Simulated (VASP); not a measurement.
# VN (Fm-3m) in VASP: band structure with PBEsol

Aim: the band structure of VN with PBEsol.

All numbers are computed with VASP 6.6.1; they aren't measurements. Logs are shortened: lines on timing, memory, paths and dates and some standing lists are left out, and cuts for length are marked.

## 1. The structure

The structure is cubic, space group Fm-3m (No. 225). Conventional cell: a = 4.075 Å, b = 4.075 Å, c = 4.075 Å, α = 90.00°, β = 90.00°, γ = 90.00°. V (site symmetry m-3m) is surrounded by 6 N at 2.04 Å. N (site symmetry m-3m) is surrounded by 6 V at 2.04 Å.

## 2. Band structure, PBEsol

Input file INCAR:

```
SYSTEM = VN
PREC = Accurate
ENCUT = 520
EDIFF = 1E-6
ISMEAR = 1
SIGMA = 0.1
LREAL = .FALSE.
LASPH = .TRUE.
NELM = 80
ALGO = Fast
ISIF = 2
LWAVE = .FALSE.
LCHARG = .FALSE.
LMAXMIX = 4
GGA = PS
NBANDS = 16
ICORELEVEL = 1
```

Input file KPOINTS:

```
regular mesh
0
G
  16 16 16
  0 0 0
```

Input file POSCAR:

```
VN                                      
1.0
    0.0000000000      2.0372620889      2.0372620889
    2.0372620889      0.0000000000      2.0372620889
    2.0372620889      2.0372620889      0.0000000000
  V               N             
     1     1
Direct
     0.0000000000000000    0.0000000000000000    0.0000000000000000
     0.5000000000000000    0.5000000000000000    0.5000000000000000
```

Input file KPOINTS_OPT:

```
explicit points
159
Reciprocal
 0.0000000000  0.0000000000  0.0000000000 1
 0.0357142857  0.0000000000  0.0357142857 1
 0.0714285714  0.0000000000  0.0714285714 1
 0.1071428571  0.0000000000  0.1071428571 1
 0.1428571429  0.0000000000  0.1428571429 1
 0.1785714286  0.0000000000  0.1785714286 1
[... 151 lines left out ...]
 0.4250000000  0.0000000000  0.4250000000 1
 0.4500000000  0.0000000000  0.4500000000 1
```

Potentials or basis: VASP PAW PBE potentials, release 64 (V_sv, N).

Run with:

```console
> cat potpaw_PBE.64/V_sv/POTCAR potpaw_PBE.64/N/POTCAR > POTCAR
> mpirun -np 1 vasp_std > vasp.out
```

OUTCAR:

```text
SYSTEM = VN
   PREC = Accurate
   ENCUT = 520
   EDIFF = 1E-6
   ISMEAR = 1
   LREAL = .FALSE.
   LASPH = .TRUE.
   NELM = 80
   ISIF = 2
   GGA = PS

 ion  position               nearest neighbor table
   1  0.000  0.000  0.000-   2 2.04   2 2.04   2 2.04   2 2.04   2 2.04   2 2.04
   2  0.500  0.500  0.500-   1 2.04   1 2.04   1 2.04   1 2.04   1 2.04   1 2.04

  LATTYP: Found a face centered cubic cell.
 ALAT       =     4.0745241778

  Lattice vectors:

 A1 = (   0.0000000000,   2.0372620889,   2.0372620889)
 A2 = (   2.0372620889,   0.0000000000,   2.0372620889)
 A3 = (   2.0372620889,   2.0372620889,   0.0000000000)

Analysis of symmetry for initial positions (statically):
=====================================================================
 Subroutine PRICEL returns:
 Original cell was already a primitive cell.

 Routine SETGRP: Setting up the symmetry group for a
 face centered cubic supercell.

 Subroutine GETGRP returns: Found 48 space group operations
 (whereof 48 operations were pure point group operations)
 out of a pool of 48 trial point group operations.

The static configuration has the point symmetry O_h .

Analysis of symmetry for dynamics (positions and initial velocities):
=====================================================================
 Subroutine PRICEL returns:
 Original cell was already a primitive cell.

 Routine SETGRP: Setting up the symmetry group for a
 face centered cubic supercell.

 Subroutine GETGRP returns: Found 48 space group operations
 (whereof 48 operations were pure point group operations)
 out of a pool of 48 trial point group operations.

The dynamic configuration has the point symmetry O_h .

 Subroutine INISYM returns: Found 48 space group operations
 (whereof 48 operations are pure point group operations),
 and found     1 'primitive' translations

----------------------------------------------------------------------------------------

                                     Primitive cell

  volume of cell :      16.9111

  direct lattice vectors                    reciprocal lattice vectors
     0.000000000  2.037262089  2.037262089    -0.245427431  0.245427431  0.245427431
     2.037262089  0.000000000  2.037262089     0.245427431 -0.245427431  0.245427431
     2.037262089  2.037262089  0.000000000     0.245427431  0.245427431 -0.245427431

  length of vectors
     2.881123676  2.881123676  2.881123676     0.425092779  0.425092779  0.425092779

  position of ions in fractional coordinates (direct lattice)
     0.000000000  0.000000000  0.000000000
     0.500000000  0.500000000  0.500000000

[... 82 lines left out ...]
   ISIF   =      2    stress and relaxation
   ISYM   =      2    0-nonsym 1-usesym 2-fastsym
   POTIM  = 0.5000    time-step for ionic-motion
   TEBEG  =    0.0;   TEEND  =   0.0 temperature during run
   PSTRESS=    0.0 pullay stress
   NELECT =      18.0000    total number of electrons
   NUPDOWN=      -1.0000    fix difference up-down
   EMIN   =  10.00;   EMAX   =-10.00  energy-range for DOS
   EFERMI =   0.00;   METHOD = LEGACY
   ISMEAR =     1;   SIGMA  =   0.10  broadening in eV -4-tet -1-fermi 0-gaus
   EFERMI_NEDOS =   21; number of points for ismear=-14 and -15
   IALGO  =     68    algorithm
   IMIX   =      4    mixing-type and parameters
     AMIX     =   0.40;   BMIX     =  1.00
     AMIX_MAG =   1.60;   BMIX_MAG =  1.00
  volume/ion in A,a.u.               =       8.46        57.06
  Fermi-wavevector in a.u.,A,eV,Ry     =   1.671509  3.158694 38.013901  2.793943
  Thomas-Fermi vector in A             =   2.756819
   LORBIT       =      0    0 simple, 1 ext, 2 COOP (PROOUT), +10 PAW based schemes
   GGA     = PS    functional components
   LHFCALC =     F    Hartree Fock is set to
   AEXX    =    0.0000 exact exchange contribution
   IVDW    =     0    specifies the selected vdW correction
   LEPSILON=     F    determine dielectric tensor
   LRPA    =     F    only Hartree local field effects (RPA)
 non-spin polarized calculation
 RMM-DIIS sequential band-by-band and
 Methfessel and Paxton  Order N= 1 SIGMA  =   0.10
  energy-cutoff  :      520.00
  volume of cell :       16.91
 maximum number of plane-waves:       469
 NGX is ok and might be reduce to    24
   NGX = 11   NGY = 11   NGZ = 11

 number of electron      18.0000005 magnetization

 Free energy of the ion-electron system (eV)
  ---------------------------------------------------
  ext. energy  EPLUGINS =         0.00000000
  ---------------------------------------------------
  free energy    TOTEN  =       -20.56233238 eV

  energy without entropy =      -20.56229788  energy(sigma->0) =      -20.56232088

 the core state eigenenergies are
   1-  1s  -5347.2701  2s   -585.8779  2p   -486.3616
   2-  1s   -365.8201

 E-fermi :  12.4054     XC(G=0): -14.0082

 val. band max:       12.3704550646   @ k =  -0.3125   0.1875   0.0000
 cond. band min:      12.4117417291   @ k =  -0.4375   0.1875   0.0000
 fundamental gap:      0.0412866645
 Fermi energy:        12.4053687025

 k-point     1 :       0.0000    0.0000    0.0000
  band No.  band energies     occupation
      1     -52.8119      2.00000
      2     -26.5341      2.00000
      3     -26.5341      2.00000
      4     -26.5341      2.00000
      5      -5.8378      2.00000
      6      10.0739      2.00000
[... 433 lines left out ...]
      3     -26.5485      2.00000
      4     -26.5353      2.00000
      5      -5.6135      2.00000
      6       8.7395      2.00000
[... 8 lines left out ...]
     15      26.3213      0.00000
     16      31.9137      0.00000

 [... further k-points ...]

------------------------ aborting loop because EDIFF is reached ----------------------------------------

  FORCE on cell =-STRESS in cart. coord.  units (eV):
  Direction    XX          YY          ZZ          XY          YZ          ZX
  --------------------------------------------------------------------------------------
  -------------------------------------------------------------------------------------
  Total        0.0357501      0.0357501      0.0357501     -0.0000000      0.0000000     -0.0000000
  in kB        3.3870164      3.3870164      3.3870164     -0.0000000      0.0000000     -0.0000000
  external PRESSURE =       3.3870164 kB  Pullay stress =       0.0000000 kB

 VOLUME and BASIS-vectors are now :
 -----------------------------------------------------------------------------
  energy-cutoff  :      520.00
  volume of cell :       16.91
      direct lattice vectors                 reciprocal lattice vectors
     0.000000000  2.037262089  2.037262089    -0.245427431  0.245427431  0.245427431
     2.037262089  0.000000000  2.037262089     0.245427431 -0.245427431  0.245427431
     2.037262089  2.037262089  0.000000000     0.245427431  0.245427431 -0.245427431

 POSITION                                       TOTAL-FORCE (eV/Angst)
 -----------------------------------------------------------------------------------
      0.00000      0.00000      0.00000         0.000000     -0.000000      0.000000
      2.03726      2.03726      2.03726        -0.000000      0.000000     -0.000000
 -----------------------------------------------------------------------------------
    total drift:                                0.000000     -0.000000     -0.000000

  FREE ENERGIE OF THE ION-ELECTRON SYSTEM (eV)
  ---------------------------------------------------
  free  energy   TOTEN  =       -20.5623323845 eV

  energy  without entropy=      -20.5622978755  energy(sigma->0) =      -20.56232088
```

OSZICAR:

```text
N       E                     dE             d eps       ncg     rms          rms(c)
DAV:   1     0.133783420885E+03    0.13378E+03   -0.97345E+03  4672   0.128E+03
DAV:   2    -0.214309189773E+02   -0.15521E+03   -0.14927E+03  5160   0.365E+02
DAV:   3    -0.257246486213E+02   -0.42937E+01   -0.42724E+01  5112   0.657E+01
[... 19 lines left out ...]
DAV:   7    -0.307467975420E+05   -0.48596E-05     3448
DAV:   8    -0.307467975425E+05   -0.48471E-06     2904
       N       E                     dE             ncg
DAV:   1     0.102651483513E+06   -0.12771E+05      448
DAV:   2     0.100616013793E+06   -0.20355E+04      512
DAV:   3     0.100567384362E+06   -0.48629E+02      496
DAV:   4     0.100567160067E+06   -0.22429E+00      504
DAV:   5     0.100567158521E+06   -0.15466E-02      488
DAV:   6     0.100567158501E+06   -0.19805E-04      504
DAV:   7     0.100567158501E+06   -0.34773E-06      336
```

stdout:

```text
POSCAR found type information on POSCAR V N
 POSCAR found :  2 types and       2 ions
 scaLAPACK will be used
 -----------------------------------------------------------------------------
|                                                                             |
|                                                                             |
|     You enforced a specific xc type in the INCAR file but a different       |
|     I HOPE YOU KNOW WHAT YOU ARE DOING!                                     |
|                                                                             |
 -----------------------------------------------------------------------------

 LDA part: xc-table for (Slater+PW92), standard interpolation
 POSCAR, INCAR and KPOINTS ok, starting setup
 FFT: planning ... GRIDC
 FFT: planning ... GRID_SOFT
 FFT: planning ... GRID
 WAVECAR not read
 entering main loop
 Start KPOINTS_OPT (optional k-point list driver)
k-point batch [1-145\159]
k-point batch [146-159\159]
```

Wall time 32 s (1 thread of Intel Xeon Platinum 8488C (Sapphire Rapids), shared host); peak memory 0.19 GiB.

What came out:

```yaml
Free_energy: -20.5623 eV
Pressure: 0.3 GPa
Band_gap_along_the_path: none (metal or under the smearing width)
```

Levels at the corners of the path, in eV from the Fermi level:
```csv
point,band 5,band 6,band 7,band 8,band 9,band 10,band 11,band 12,band 13,band 14
Γ,-18.24,-2.33,-2.33,-2.33,-1.67,-1.67,-1.67,-0.56,-0.56,6.31
X,-16.39,-6.88,-4.11,-3.79,-3.79,0.48,1.27,1.27,2.88,10.69
X,-16.39,-6.88,-4.11,-3.79,-3.79,0.48,1.27,1.27,2.88,10.69
W,-15.88,-6.46,-6.46,-6.23,0.10,0.10,1.27,2.29,2.97,12.40
W,-15.88,-6.46,-6.46,-6.23,0.10,0.10,1.27,2.29,2.97,12.40
K,-15.94,-6.79,-6.74,-5.26,-1.29,0.88,1.36,2.80,2.91,11.72
K,-15.94,-6.79,-6.74,-5.26,-1.29,0.88,1.36,2.80,2.91,11.72
Γ,-18.24,-2.33,-2.33,-2.33,-1.67,-1.67,-1.67,-0.56,-0.56,6.31
Γ,-18.24,-2.33,-2.33,-2.33,-1.67,-1.67,-1.67,-0.56,-0.56,6.31
L,-15.32,-9.26,-6.38,-6.38,0.60,0.60,1.53,5.21,5.21,6.25
L,-15.32,-9.26,-6.38,-6.38,0.60,0.60,1.53,5.21,5.21,6.25
U,-15.94,-6.79,-6.74,-5.26,-1.29,0.88,1.36,2.80,2.91,11.72
U,-15.94,-6.79,-6.74,-5.26,-1.29,0.88,1.36,2.80,2.91,11.72
W,-15.88,-6.46,-6.46,-6.23,0.10,0.10,1.27,2.29,2.97,12.40
W,-15.88,-6.46,-6.46,-6.23,0.10,0.10,1.27,2.29,2.97,12.40
L,-15.32,-9.26,-6.38,-6.38,0.60,0.60,1.53,5.21,5.21,6.25
L,-15.32,-9.26,-6.38,-6.38,0.60,0.60,1.53,5.21,5.21,6.25
K,-15.94,-6.79,-6.74,-5.26,-1.29,0.88,1.36,2.80,2.91,11.72
U,-15.94,-6.79,-6.74,-5.26,-1.29,0.88,1.36,2.80,2.91,11.72
X,-16.39,-6.88,-4.11,-3.79,-3.79,0.48,1.27,1.27,2.88,10.69
```

Core levels (eV, on the scale of the bands):
```
atom                            levels
 1 V  1s -5347.3, 2s -585.9, 2p -486.4
 2 N                         1s -365.8
```

Caveat: the PAW data sets were made with another functional, which shifts forces and pressure a little; the run has no spin polarisation.
